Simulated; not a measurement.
# YNi₂B₂C

Method: r²SCAN, scalar-relativistic; collinear spin; PAW, 500 eV, Γ-centred 12×12×12 mesh, 0.05 eV Gaussian smearing; PAW files: the program's generated set soft_2.

```
B C Ni Y
1.0
    -1.76025    1.76025    5.19655
     1.76025   -1.76025    5.19655
     1.76025    1.76025   -5.19655
B C Ni Y
2 1 2 1
Direct
  0.14375 0.14375 0.00000
  0.85625 0.85625 0.00000
  0.00000 0.00000 0.00000
  0.75000 0.25000 0.50000
  0.25000 0.75000 0.50000
  0.50000 0.50000 0.00000
```

The chain of runs began from a structure of the Materials Project database, expanded in volume; all values here are this work's own. Such entries can be computed or ordered models and not known phases.

Magnetic state: non-magnetic, site spin moments none.

The run above is the reference. The same cell was run again with other input settings; several of them aren't fit for production, so the rows show the settings' effect and aren't properties of the material.

```tsv
keys changed	outcome	ΔE (meV/atom)	P (GPa)	gap on the mesh (eV)	cell moment (μB)	largest force component (eV/Å)	SCF iterations	rough core-seconds	new warnings
none (reference)	converged	0.0	0.0	metal	0.00	0.008	–	–	–
scf.occupations.method: "gaussian" → "methfessel_paxton"; scf.occupations.width: 0.05 → 0.005	converged	0.0	0.0	metal	0.16	0.003	28	300	–
```

ΔE is the energy with the smearing extrapolated to zero. It is left out where the change alters the Hamiltonian or the spin treatment. The varied runs start from atomic densities (corrected by the program's trained start where that serves), with the default search for lower states unless a row changes it.

(1) What happens with these changes: scf.algorithm: "density_mixing"; hamiltonian.xc: "r2scan" → "lda"; scf.occupations.width: 0.05 → null; scf.occupations.method: "gaussian" → "tetrahedron"?

(2) What happens with these changes: hamiltonian.xc: "r2scan" → "lda"; kpoints.mp_grid.shift: [0.5, 0.5, 0.5]; hamiltonian.dispersion: "d3bjatm"?

Answers:

(1) outcome converged, P (GPa) -8.5, gap on the mesh (eV) metal, cell moment (μB) 0.00, largest force component (eV/Å) 0.084, SCF iterations 17, rough core-seconds 120, new warnings band table not solved further; tetrahedron derivatives may miss energy slope.

(2) outcome converged, P (GPa) -12.7, gap on the mesh (eV) metal, cell moment (μB) 0.00, largest force component (eV/Å) 0.093, SCF iterations 13, rough core-seconds 90, new warnings dispersion damping borrowed.

The pair part of a dispersion correction pulls inward (a three-body part mostly pushes out), and in metals and ionic crystals with large ions it often overbinds.

3 further runs (cut off, refused for memory, with changed atoms or starts, or in doubt) are left out.

Of the reference: The starting moments died out; a magnetic state reached from other starts isn't excluded.

Hardware for the timed runs behind this: 4 threads of Arm Neoverse V1. The hosts were shared, and the program was a development build.
